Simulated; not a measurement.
## GaN under changes of volume

One of the cells (9.735 Å³/atom); the others are scaled copies at fixed shape and fractional positions:

```xyz
2
Lattice="0.0000 2.1352 2.1352 2.1352 0.0000 2.1352 2.1352 2.1352 0.0000" Properties=species:S:1:pos:R:3 pbc="T T T"
Ga    0.0000    0.0000    0.0000
N     2.1352    2.1352    2.1352
```

Measurements of this composition are mostly on another form, of space group No. 186.

```yaml
Program: an electronic-structure code
Functional: r2SCAN
Potentials_or_basis: all-electron LAPW, scalar-relativistic
Cutoff: 347 eV (chosen from the basis error)
Basis_error_allowed: 0.001 eV/atom
k_mesh: 11 × 11 × 11
Occupations: fermi-dirac, width 0.05 eV
Spin: no spin polarisation
```

| volume (Å³/atom) | energy over the lowest point (meV/atom) | pressure (GPa) | gap on the mesh (eV) |
| --- | --- | --- | --- |
| 9.151 | 4.40 | 6.4 | 1.49 |
| 9.346 | 0.00 | 0.9 | 1.34 |
| 9.540 | 1.88 | -3.9 | 1.20 |
| 9.735 | 9.38 | -8.3 | 1.07 |
| 9.930 | ? | ? | ? |
| 10.124 | 38.80 | -15.6 | 0.81 |
| 10.319 | 59.71 | -18.7 | 0.69 |

**Question.** What does the run at 9.930 Å³/atom give?

**Answer.** Energy over the lowest point 21.86 meV/atom; pressure -12.2 GPa; gap on the mesh 0.94 eV.

Worked out: A Birch-Murnaghan fit of order 3 (a polynomial in V^(-2/3)) to the other rows has its minimum at 9.38 Å³/atom with B0 = V·E''(V) = 244 GPa and B' = 4.6. It gives 21.91 meV/atom at 9.930 Å³/atom, against the run's 21.86, and -dE/dV = -12.2 GPa, against -12.2. A straight line through the other rows of the gap, of slope -6.64 eV per unit of ln V, gives 0.94 eV, against the run's 0.94.

Energies are extrapolated to zero smearing.

Caveats: an odd mesh through Γ misses points on the zone boundary, where band edges often lie. Spin-orbit coupling on Ga is left out.

Cost: 7 timed runs behind this (r2SCAN single point; inputs of 2 atoms) took 13 to 15 s of wall time each (median 14 s), on one thread of Arm Neoverse V1. Launch command: `dft run input.yaml --threads 1 --pin off --max-ram 3072MiB --backend cpu --events-out ev --progress --plain --runs-dir out`. The hosts were shared, and the program was a development build.
